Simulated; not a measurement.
# B5H9: gradients and densities at the nuclei, part 2 of 3

What field gradients would nuclear probes meet in B5H9? The gradients are computed first, then checked by further runs. The cell is a computed entry of the Materials Project. Planned: a single point, then r2SCAN, then a check of preconditioner, then PBEsol, then a check of grid.

DFT, PBE, plane-wave PAW, default files, scalar-relativistic, as far as a step names no other.

## Step 3: Functional r2SCAN

File input.yaml:

```yaml
crystal:
  lattice:
    - [-3.62296829, 3.62296829, 2.65503644]
    - [3.62296829, -3.62296829, 2.65503644]
    - [3.62296829, 3.62296829, -2.65503644]
  atoms:
    - { symbol: B, position: [0.23037062, 0.23037062, 0.0] }
    - { symbol: B, position: [0.19335087, 0.01893375, 0.17441712] }
    - { symbol: B, position: [0.84451663, 0.01893375, 0.82558288] }
    - { symbol: B, position: [0.01893375, 0.19335087, 0.17441712] }
    - { symbol: B, position: [0.01893375, 0.84451663, 0.82558288] }
    - { symbol: H, position: [0.45311737, 0.45311737, 0.0] }
    - { symbol: H, position: [0.38119236, 0.044666, 0.33652636] }
    - { symbol: H, position: [0.70813964, 0.044666, 0.66347364] }
    - { symbol: H, position: [0.044666, 0.38119236, 0.33652636] }
    - { symbol: H, position: [0.044666, 0.70813964, 0.66347364] }
    - { symbol: H, position: [0.98120447, 0.71835203, 0.0] }
    - { symbol: H, position: [0.71835203, 0.98120447, 0.0] }
    - { symbol: H, position: [0.71835203, 0.71835203, 0.73714756] }
    - { symbol: H, position: [0.98120447, 0.98120447, 0.26285244] }
kpoints:
  mp_grid: { grid: [7, 7, 7] }
scf:
  occupations: { method: fermi_dirac, width: 0.05 }
hamiltonian:
  xc: r2scan
  pseudopotentials: { kind: paw }
output:
  forces: true
  stress: true
  populations: true
  efg:
    quadrupole_moments_barn: { B: 0.04059, H: 0.00285783 }
    contact_densities: true
```

Run with:

```
> dft run input.yaml --threads 1 --pin off --max-ram 2560MiB --backend cpu --events-out ev --progress --plain --runs-dir out
```

The log of the run:

```text
Warning: RAYON_NUM_THREADS=1 ignored (pool sized by the plan → 1); use --threads N
Engine: dft, aarch64-unknown-linux-gnu
Pseudopotentials: kind: paw
Pseudopotential: B, paw, valence charge 3, recommended cutoff 500 eV (meta_gga), B.paw
Pseudopotential: H, paw, valence charge 1, recommended cutoff 500 eV (meta_gga), H.paw
Functional definition: r2SCAN
  parameter k0 = 0.174
  parameter k1 = 0.065
  parameter a1 = 4.9479
  exchange = r2scan_x(k0 = k0, k1 = k1, a1 = a1)
  correlation = r2scan_c
Crystal: 14 atoms, lattice volume = 139.399 Å³
Basis set: ecut = 500 eV, 3557 PW (Γ), exchange–correlation on 180×180×180 points (64 copies of the dense FFT grid, shifted against one another)
Bands: 26, of which v1, the nominal top of the filled ones, is band 12 counted from 1 (11 counted from 0)
Symmetry: 8 space group operations
Space group: I4mm (ITA 107), of the structure as read, at distance tolerance 5.2e-5 Å
k-points: 40 of 343 (time reversal used)
Non-local potential: B, projectors of the file, l = 0: 2, l = 1: 2, l = 2: 1
Non-local potential: H, projectors of the file, l = 0: 2, l = 1: 1
PAW form: soft (Blöchl's): semilocal exchange-correlation on the pseudo side does not see the compensation charge
PAW frozen core: B, regenerated for the run's functional (the file was generated under x = pbe(κ = 0.804, μ = 0.2195149727645171), c = pbe(β = 0.06672455060314922))
PAW one-centre angular grid: B, 302 points (default); XC on 160 Gauss nodes
PAW one-centre angular grid: H, 302 points (default); XC on 160 Gauss nodes
Initial density: superposition of atomic densities (neutral atoms: chi_scale 0, normalization atom), corrected by the library's trained network
Initial wavefunctions: pseudopotential atomic-orbital guess
Functional: x = r2scan, c = r2scan; τ floored in thin density (d = 2e-4 eV/Å³)
SCF iter   1: F=—  HF=-927.113322 eV  |F-HF|=—  |Δ(HF+E_count)|=         —  Δρ=4.84e-3  dr2=3.68e-2  dr2_τ=7.81e-1  ethr=1.77e-3  ⟨swp⟩=6.2  Hψ=5985  notcnv=0  defer=53
preconditioner: auto → none  [insulator: Δε(μ)=6.016 eV  Ē_g=13.967 eV  σ=0.050 eV  W_gap=1.00  n_scr=16 (ndim 8)  ℏωp=15.4 eV  f_vac=0.100  D(μ)=0.00/eV (n_scr^D=0)  ε∞_Penn≈2.2]
SCF iter   2: F=—  HF=-927.011616 eV  |F-HF|=—  |Δ(HF+E_count)|=   1.02e-1  Δρ=2.46e-3  dr2=5.07e-3  dr2_τ=3.79e-4  ethr=1.53e-4  ⟨swp⟩=3.0  Hψ=2310  notcnv=0  defer=303
SCF iter   3: F=—  HF=-927.013189 eV  |F-HF|=—  |Δ(HF+E_count)|=   1.57e-3  Δρ=1.12e-3  dr2=8.19e-4  dr2_τ=3.78e-5  ethr=2.11e-5  ⟨swp⟩=2.1  Hψ=1221  notcnv=0  defer=303
SCF iter   4: F=—  HF=-927.013778 eV  |F-HF|=—  |Δ(HF+E_count)|=   5.89e-4  Δρ=1.21e-4  dr2=1.82e-5  dr2_τ=1.66e-6  ethr=3.41e-6  ⟨swp⟩=3.0  Hψ=1417  notcnv=0  defer=303
SCF iter   5: F=—  HF=-927.013782 eV  |F-HF|=—  |Δ(HF+E_count)|=   3.72e-6  Δρ=4.38e-5  dr2=4.64e-6  dr2_τ=2.57e-7  ethr=7.59e-8  ⟨swp⟩=2.0  Hψ=1184  notcnv=0  defer=303
SCF iter   6: F=—  HF=-927.013781 eV  |F-HF|=—  |Δ(HF+E_count)|=   6.96e-7  Δρ=1.10e-5  dr2=1.08e-7  dr2_τ=8.65e-9  ethr=1.93e-8  ⟨swp⟩=2.0  Hψ=1145  notcnv=0  defer=303
SCF iter   7: F=-927.013781 eV  HF=-927.013781 eV  |F-HF|=9.50e-9  |Δ(HF+E_count)|=   1.62e-7  Δρ=2.33e-6  dr2=4.15e-9  dr2_τ=2.68e-10  ethr=4.17e-10  ⟨swp⟩=11.8  Hψ=6250  notcnv=0
SCF 1 converged in 7 iterations: F = -927.013781 eV  dr2 = 4.15e-9
SCF converged after 7 iterations
Free energy (F): -927.013781 eV
Harris-Foulkes:  -927.013781 eV  (|F-HF|=9.50e-9)
Internal energy: -927.013781 eV  (E = F + TS)
E sigma→0 (E₀):  -927.013781 eV
Fermi energy:    0.458814 eV
--- Per-component energies (eV) ---
  E_band       = -162.578509
  E_kinetic    = 369.812217
  E_local      = -841.209418  (includes V_loc(G=0)·N_el)
  E_nonlocal   = 71.267624
  E_hartree    = 281.243022
  E_xc         = -237.770800
  E_vxc        = -320.768298  (∫ρ·V_xc dr)
  E_paw        = -405.679829  (= ΣΔE_a)
  E_vpaw       = -20.929057  (= ΣTr[D̂ρ^β])
  E_aug_tail   = -0.004081  (compensation charges beyond the density's cutoff)
  E_vtau       = 16.766332  (kinetic-family band-sum trace: ∫τ·v_τ [+ j·A + Jᵃ·Aᵃ] dr)
  E_ewald      = -164.580305
  E_core_change = -0.092210  (= ΣΔE_core)
  E_smearing   = -0.000000  (= −TS)
  E_closure    = 0.000000  (closes the sum)
  Σ components = -927.013781   (vs F -927.013781, Δ=0.00e0)
--- Forces (eV/Å), atoms counted from 1 ---
  atom   1  B      0.00000000     0.00000000    -0.04299628
  atom   2  B      0.00000000    -0.02771130     0.00817796
  atom   3  B     -0.00000000     0.02771130     0.00817796
  atom   4  B     -0.02771130    -0.00000000     0.00817796
  atom   5  B      0.02771130     0.00000000     0.00817796
  atom   6  H      0.00000000     0.00000000    -0.01422099
  atom   7  H      0.00000000    -0.00334547    -0.00387929
  atom   8  H      0.00000000     0.00334547    -0.00387929
  atom   9  H     -0.00334547     0.00000000    -0.00387929
  atom  10  H      0.00334547     0.00000000    -0.00387929
  atom  11  H     -0.00049277     0.00049277     0.00998854
  atom  12  H      0.00049277    -0.00049277     0.00998854
  atom  13  H     -0.00049277    -0.00049277     0.00998854
  atom  14  H      0.00049277     0.00049277     0.00998854
  max |Σ_I F_I| component: 6.84e-5 eV/Å
--- Stress (GPa, compression-positive) ---
       -0.074421      -0.000000       0.000000
       -0.000000      -0.074421       0.000000
        0.000000      -0.000000      -0.062178
  P = ⅓ Tr σ = -0.0703 GPa (-0.703 kbar)
--- PAW observables at the nuclei: V_zz in 10²¹ V/m², potentials from the cell's mean, atoms counted from 1 ---
  atom   1  B  V_zz =    -0.480219   η = 0.0000   by run symmetry: allowed   C_q = -0.4713 MHz
            electrostatic potential = -317.459036 V   contact ρ = 484.607916 e/Å³
  atom   2  B  V_zz =    -1.956255   η = 0.4961   by run symmetry: allowed   C_q = -1.9200 MHz
            electrostatic potential = -315.795838 V   contact ρ = 484.947853 e/Å³
  atom   3  B  V_zz =    -1.956255   η = 0.4961   by run symmetry: allowed   C_q = -1.9200 MHz
            electrostatic potential = -315.795838 V   contact ρ = 484.947853 e/Å³
  atom   4  B  V_zz =    -1.956255   η = 0.4961   by run symmetry: allowed   C_q = -1.9200 MHz
            electrostatic potential = -315.795838 V   contact ρ = 484.947853 e/Å³
  atom   5  B  V_zz =    -1.956255   η = 0.4961   by run symmetry: allowed   C_q = -1.9200 MHz
            electrostatic potential = -315.795838 V   contact ρ = 484.947853 e/Å³
  atom   6  H  V_zz =    +2.170786   η = 0.0000   by run symmetry: allowed   C_q = +0.1500 MHz
            electrostatic potential = -36.028387 V   contact ρ = 3.123408 e/Å³
  atom   7  H  V_zz =    +2.062300   η = 0.0558   by run symmetry: allowed   C_q = +0.1425 MHz
            electrostatic potential = -35.627741 V   contact ρ = 3.124164 e/Å³
  atom   8  H  V_zz =    +2.062300   η = 0.0558   by run symmetry: allowed   C_q = +0.1425 MHz
            electrostatic potential = -35.627741 V   contact ρ = 3.124164 e/Å³
  atom   9  H  V_zz =    +2.062300   η = 0.0558   by run symmetry: allowed   C_q = +0.1425 MHz
            electrostatic potential = -35.627741 V   contact ρ = 3.124164 e/Å³
  atom  10  H  V_zz =    +2.062300   η = 0.0558   by run symmetry: allowed   C_q = +0.1425 MHz
            electrostatic potential = -35.627741 V   contact ρ = 3.124164 e/Å³
  atom  11  H  V_zz =    -0.971813   η = 0.0172   by run symmetry: allowed   C_q = -0.0672 MHz
            electrostatic potential = -33.148444 V   contact ρ = 2.973206 e/Å³
  atom  12  H  V_zz =    -0.971813   η = 0.0172   by run symmetry: allowed   C_q = -0.0672 MHz
            electrostatic potential = -33.148444 V   contact ρ = 2.973206 e/Å³
  atom  13  H  V_zz =    -0.971813   η = 0.0172   by run symmetry: allowed   C_q = -0.0672 MHz
            electrostatic potential = -33.148444 V   contact ρ = 2.973206 e/Å³
  atom  14  H  V_zz =    -0.971813   η = 0.0172   by run symmetry: allowed   C_q = -0.0672 MHz
            electrostatic potential = -33.148444 V   contact ρ = 2.973206 e/Å³
--- Band table (eV; the first three rows and the last of 40) ---
  k-point 0: bands = ["-15.2689", "-10.1628", "-10.1628", "-8.2699", "-6.6879", "-6.4206", "-5.7476", "-4.5668", "-4.2321", "-4.2321", "-2.8588", "-2.8588", "3.4627", "4.5606", "4.5606", "4.8276", "6.4197", "7.0603", "7.2756", "8.2281", "8.8179", "8.8179", "10.1397", "10.3725", "10.6501", "10.6501"]
  k-point 1: bands = ["-15.2604", "-10.2332", "-10.1614", "-8.2621", "-6.5982", "-6.3783", "-5.7376", "-4.5892", "-4.2916", "-4.2606", "-2.8728", "-2.8397", "3.5933", "4.6249", "4.6974", "5.0827", "6.2620", "7.0016", "7.2526", "7.4186", "8.8008", "9.6271", "9.8086", "9.8525", "10.2213", "10.6794"]
  k-point 2: bands = ["-15.2412", "-10.3791", "-10.1582", "-8.2539", "-6.4631", "-6.1881", "-5.7136", "-4.6761", "-4.4312", "-4.3259", "-2.9038", "-2.7755", "3.9312", "4.7912", "5.0302", "5.6224", "5.9486", "6.4538", "6.9024", "7.7028", "8.6107", "9.1806", "9.1892", "9.4665", "10.1162", "10.2780"]
  k-point 39: bands = ["-15.1906", "-10.3956", "-10.3856", "-8.3021", "-6.5165", "-6.0628", "-5.9473", "-4.7311", "-4.0770", "-4.0184", "-2.6755", "-2.6621", "4.6964", "4.8794", "4.9426", "5.2903", "5.7250", "6.4289", "6.4903", "6.6374", "6.7779", "8.0099", "8.9780", "10.4101", "11.1745", "11.3553"]
--- Löwdin populations: 14 sites ---
  site symbol       q [e]
     0      B      3.2004
     1      B      3.1307
     2      B      3.1307
     3      B      3.1307
     4      B      3.1307
     5      H      0.9534
     6      H      0.9118
     7      H      0.9118
     8      H      0.9118
     9      H      0.9118
    10      H      0.7957
    11      H      0.7957
    12      H      0.7957
    13      H      0.7957
  spilling = 0.020570 (of n_electrons = 24.000000)
```

Run time: 35 s. Hardware: 1 thread of Arm Neoverse V1, shared host; peak memory 0.73 GiB.

State: gap on the mesh 6.12 eV, largest force 0.043 eV/Å, pressure -0.1 GPa.

Beside the values of step 2 (V_zz in 10²¹ V/m²):

| site | atoms | V_zz, PBE | V_zz, r2SCAN | η, PBE | η, r2SCAN |
| --- | --- | --- | --- | --- | --- |
| B1 | 1 | -0.48 | -0.48 | 0.00 | 0.00 |
| B2 | 2, 3, 4, … | -1.92 | -1.96 | 0.51 | 0.50 |
| H6 | 6 | 2.18 | 2.17 | 0.00 | 0.00 |
| H7 | 7, 8, 9, … | 2.08 | 2.06 | 0.05 | 0.06 |
| H11 | 11, 12, 13, … | -0.97 | -0.97 | 0.04 | 0.02 |

The sizes of the gradients above 0.15 moved by 0.4 % in the median, 2.1 % at the site that moves most (small gradients counted from 0.15; B2, -1.92 to -1.96). The cutoff follows the datasets, from 420 to 500 eV.

## Step 4: Trying other settings (scf.mixing.preconditioner = kerker_dos)

input.yaml, as its differences from that of step 3:

```diff
@@ -24,4 +24,5 @@
   occupations: { method: fermi_dirac, width: 0.05 }
+  mixing: { preconditioner: kerker_dos }
 hamiltonian:
-  xc: r2scan
+  xc: pbe
   pseudopotentials: { kind: paw }
```

Run with:

```
> dft run input.yaml --threads 1 --pin off --max-ram 2560MiB --backend cpu --events-out ev --progress --plain --runs-dir out
```

The log of the run:

```text
Warning: RAYON_NUM_THREADS=1 ignored (pool sized by the plan → 1); use --threads N
[... 9 set-up lines as earlier in the session ...]
Crystal: 14 atoms, lattice volume = 139.399 Å³
Basis set: ecut = 420 eV, 2713 PW (Γ), exchange–correlation on 80×80×80 points (8 copies of the dense FFT grid, shifted against one another)
Bands: 26, of which v1, the nominal top of the filled ones, is band 12 counted from 1 (11 counted from 0)
[... 2 set-up lines as earlier in the session ...]
k-points: 40 of 343 (time reversal used)
[... 8 set-up lines as earlier in the session ...]
SCF iter   1: F=—  HF=-923.145200 eV  |F-HF|=—  |Δ(HF+E_count)|=         —  Δρ=3.68e-3  dr2=1.39e-2  ethr=1.77e-3  ⟨swp⟩=6.2  Hψ=5844  notcnv=0  defer=55
SCF iter   2: F=—  HF=-923.145969 eV  |F-HF|=—  |Δ(HF+E_count)|=   7.69e-4  Δρ=1.63e-3  dr2=2.29e-3  ethr=5.79e-5  ⟨swp⟩=2.5  Hψ=2009  notcnv=0  defer=202
SCF iter   3: F=—  HF=-923.147043 eV  |F-HF|=—  |Δ(HF+E_count)|=   1.07e-3  Δρ=5.10e-4  dr2=4.07e-4  ethr=9.53e-6  ⟨swp⟩=2.2  Hψ=1088  notcnv=0  defer=202
SCF iter   4: F=—  HF=-923.147066 eV  |F-HF|=—  |Δ(HF+E_count)|=   2.35e-5  Δρ=1.24e-4  dr2=9.53e-6  ethr=1.70e-6  ⟨swp⟩=2.2  Hψ=1161  notcnv=0  defer=202
SCF iter   5: F=—  HF=-923.147093 eV  |F-HF|=—  |Δ(HF+E_count)|=   2.71e-5  Δρ=2.48e-5  dr2=9.58e-7  ethr=3.97e-8  ⟨swp⟩=2.1  Hψ=1200  notcnv=0  defer=202
SCF iter   6: F=—  HF=-923.147094 eV  |F-HF|=—  |Δ(HF+E_count)|=   4.19e-7  Δρ=7.80e-6  dr2=1.38e-7  ethr=4.17e-10  ⟨swp⟩=11.7  Hψ=6389  notcnv=0
SCF iter   7: F=-923.147094 eV  HF=-923.147094 eV  |F-HF|=9.21e-9  |Δ(HF+E_count)|=   4.25e-9  Δρ=2.35e-6  dr2=1.42e-8  ethr=4.17e-10  ⟨swp⟩=5.2  Hψ=2844  notcnv=0
SCF 1 converged in 7 iterations: F = -923.147094 eV  dr2 = 1.42e-8
SCF converged after 7 iterations
Free energy (F): -923.147094 eV
Harris-Foulkes:  -923.147094 eV  (|F-HF|=9.21e-9)
Internal energy: -923.147094 eV  (E = F + TS)
E sigma→0 (E₀):  -923.147094 eV
Fermi energy:    0.522407 eV
--- Per-component energies (eV) ---
  E_band       = -150.504193
  E_kinetic    = 371.151665
  E_local      = -844.935764  (includes V_loc(G=0)·N_el)
  E_nonlocal   = 72.520166
  E_hartree    = 282.486385
  E_xc         = -241.393613
  E_vxc        = -294.300380  (∫ρ·V_xc dr)
  E_paw        = -398.384099  (= ΣΔE_a)
  E_vpaw       = -19.903319  (= ΣTr[D̂ρ^β])
  E_aug_tail   = -0.011528  (compensation charges beyond the density's cutoff)
  E_ewald      = -164.580305
  E_smearing   = -0.000000  (= −TS)
  E_closure    = 0.000000  (closes the sum)
  Σ components = -923.147094   (vs F -923.147094, Δ=0.00e0)
--- Forces (eV/Å), atoms counted from 1 ---
  atom   1  B      0.00000000    -0.00000000    -0.01362086
  atom   2  B      0.00000000    -0.17838292     0.03370693
  atom   3  B     -0.00000000     0.17838292     0.03370693
  atom   4  B     -0.17838292    -0.00000000     0.03370693
  atom   5  B      0.17838292    -0.00000000     0.03370693
  atom   6  H      0.00000000    -0.00000000     0.13188307
  atom   7  H      0.00000000     0.15249130     0.01166746
  atom   8  H      0.00000000    -0.15249130     0.01166746
  atom   9  H      0.15249130     0.00000000     0.01166746
  atom  10  H     -0.15249130     0.00000000     0.01166746
  atom  11  H     -0.03537701     0.03537701    -0.07494984
  atom  12  H      0.03537701    -0.03537701    -0.07494984
  atom  13  H     -0.03537701    -0.03537701    -0.07494984
  atom  14  H      0.03537701     0.03537701    -0.07494984
  max |Σ_I F_I| component: 3.96e-5 eV/Å
--- Stress (GPa, compression-positive) ---
        1.033524       0.000000       0.000000
        0.000000       1.033524      -0.000000
        0.000000       0.000000       1.281662
  P = ⅓ Tr σ = 1.1162 GPa (11.162 kbar)
--- PAW observables at the nuclei: V_zz in 10²¹ V/m², potentials from the cell's mean, atoms counted from 1 ---
  atom   1  B  V_zz =    -0.479435   η = 0.0000   by run symmetry: allowed   C_q = -0.4705 MHz
            electrostatic potential = -317.836459 V   contact ρ = 486.067689 e/Å³
  atom   2  B  V_zz =    -1.916273   η = 0.5137   by run symmetry: allowed   C_q = -1.8807 MHz
            electrostatic potential = -316.245862 V   contact ρ = 486.394244 e/Å³
  atom   3  B  V_zz =    -1.916273   η = 0.5137   by run symmetry: allowed   C_q = -1.8807 MHz
            electrostatic potential = -316.245862 V   contact ρ = 486.394244 e/Å³
  atom   4  B  V_zz =    -1.916273   η = 0.5137   by run symmetry: allowed   C_q = -1.8807 MHz
            electrostatic potential = -316.245862 V   contact ρ = 486.394244 e/Å³
  atom   5  B  V_zz =    -1.916273   η = 0.5137   by run symmetry: allowed   C_q = -1.8807 MHz
            electrostatic potential = -316.245862 V   contact ρ = 486.394244 e/Å³
  atom   6  H  V_zz =    +2.180528   η = 0.0000   by run symmetry: allowed   C_q = +0.1507 MHz
            electrostatic potential = -35.957770 V   contact ρ = 3.158088 e/Å³
  atom   7  H  V_zz =    +2.075212   η = 0.0520   by run symmetry: allowed   C_q = +0.1434 MHz
            electrostatic potential = -35.521520 V   contact ρ = 3.153017 e/Å³
  atom   8  H  V_zz =    +2.075212   η = 0.0520   by run symmetry: allowed   C_q = +0.1434 MHz
            electrostatic potential = -35.521520 V   contact ρ = 3.153017 e/Å³
  atom   9  H  V_zz =    +2.075212   η = 0.0520   by run symmetry: allowed   C_q = +0.1434 MHz
            electrostatic potential = -35.521520 V   contact ρ = 3.153017 e/Å³
  atom  10  H  V_zz =    +2.075212   η = 0.0520   by run symmetry: allowed   C_q = +0.1434 MHz
            electrostatic potential = -35.521520 V   contact ρ = 3.153017 e/Å³
  atom  11  H  V_zz =    -0.974045   η = 0.0356   by run symmetry: allowed   C_q = -0.0673 MHz
            electrostatic potential = -33.042192 V   contact ρ = 2.993271 e/Å³
  atom  12  H  V_zz =    -0.974045   η = 0.0356   by run symmetry: allowed   C_q = -0.0673 MHz
            electrostatic potential = -33.042192 V   contact ρ = 2.993271 e/Å³
  atom  13  H  V_zz =    -0.974045   η = 0.0356   by run symmetry: allowed   C_q = -0.0673 MHz
            electrostatic potential = -33.042192 V   contact ρ = 2.993271 e/Å³
  atom  14  H  V_zz =    -0.974045   η = 0.0356   by run symmetry: allowed   C_q = -0.0673 MHz
            electrostatic potential = -33.042192 V   contact ρ = 2.993271 e/Å³
--- Band table (eV; the first three rows and the last of 40) ---
  k-point 0: bands = ["-14.3178", "-9.4643", "-9.4643", "-7.6619", "-6.2064", "-6.0321", "-5.2320", "-4.1549", "-3.8550", "-3.8550", "-2.5863", "-2.5863", "3.3252", "4.4047", "4.4047", "4.6363", "6.1665", "6.8413", "7.0205", "7.9505", "8.4722", "8.4722", "9.6082", "9.8019", "10.2207", "10.2207"]
  k-point 1: bands = ["-14.3096", "-9.5336", "-9.4629", "-7.6536", "-6.1243", "-5.9859", "-5.2224", "-4.1793", "-3.9114", "-3.8828", "-2.5997", "-2.5689", "3.4487", "4.4648", "4.5318", "4.8805", "6.0347", "6.7600", "7.0217", "7.1442", "8.4604", "9.2081", "9.3411", "9.4266", "9.7312", "10.2388"]
  k-point 2: bands = ["-14.2909", "-9.6767", "-9.4598", "-7.6449", "-6.0325", "-5.7607", "-5.1989", "-4.2771", "-4.0378", "-3.9464", "-2.6296", "-2.5078", "3.7673", "4.6189", "4.8391", "5.4101", "5.7688", "6.2185", "6.6281", "7.4432", "8.2837", "8.7725", "8.7851", "9.0293", "9.6989", "9.9020"]
  k-point 39: bands = ["-14.2414", "-9.6945", "-9.6850", "-7.6920", "-5.9915", "-5.6849", "-5.4769", "-4.3150", "-3.7062", "-3.6504", "-2.4106", "-2.3976", "4.4810", "4.7366", "4.8057", "5.1139", "5.5295", "6.1434", "6.2059", "6.3533", "6.5306", "7.6455", "8.5454", "10.0304", "10.7336", "10.9431"]
--- Löwdin populations: 14 sites ---
  site symbol       q [e]
     0      B      3.1961
     1      B      3.1470
     2      B      3.1470
     3      B      3.1470
     4      B      3.1470
     5      H      0.9495
     6      H      0.9058
     7      H      0.9058
     8      H      0.9058
     9      H      0.9058
    10      H      0.7863
    11      H      0.7863
    12      H      0.7863
    13      H      0.7863
  spilling = 0.020734 (of n_electrons = 24.000000)
```

Run time: 19 s. Hardware: 1 thread of Arm Neoverse V1, shared host; peak memory 0.4 GiB.

State: gap on the mesh 5.72 eV, largest force 0.182 eV/Å, pressure 1.1 GPa.

What changed since step 2 (V_zz in 10²¹ V/m²):

| site | atoms | V_zz, PBE | V_zz, preconditioner kerker_dos | η, PBE | η, preconditioner kerker_dos |
| --- | --- | --- | --- | --- | --- |
| B1 | 1 | -0.48 | -0.48 | 0.00 | 0.00 |
| B2 | 2, 3, 4, … | -1.92 | -1.92 | 0.51 | 0.51 |
| H6 | 6 | 2.18 | 2.18 | 0.00 | 0.00 |
| H7 | 7, 8, 9, … | 2.08 | 2.08 | 0.05 | 0.05 |
| H11 | 11, 12, 13, … | -0.97 | -0.97 | 0.04 | 0.04 |

The sizes of the gradients above 0.15 moved by less than 0.1 % at any site. The free energy stayed within 0.1 meV/atom.

[end of part 2 of 3]
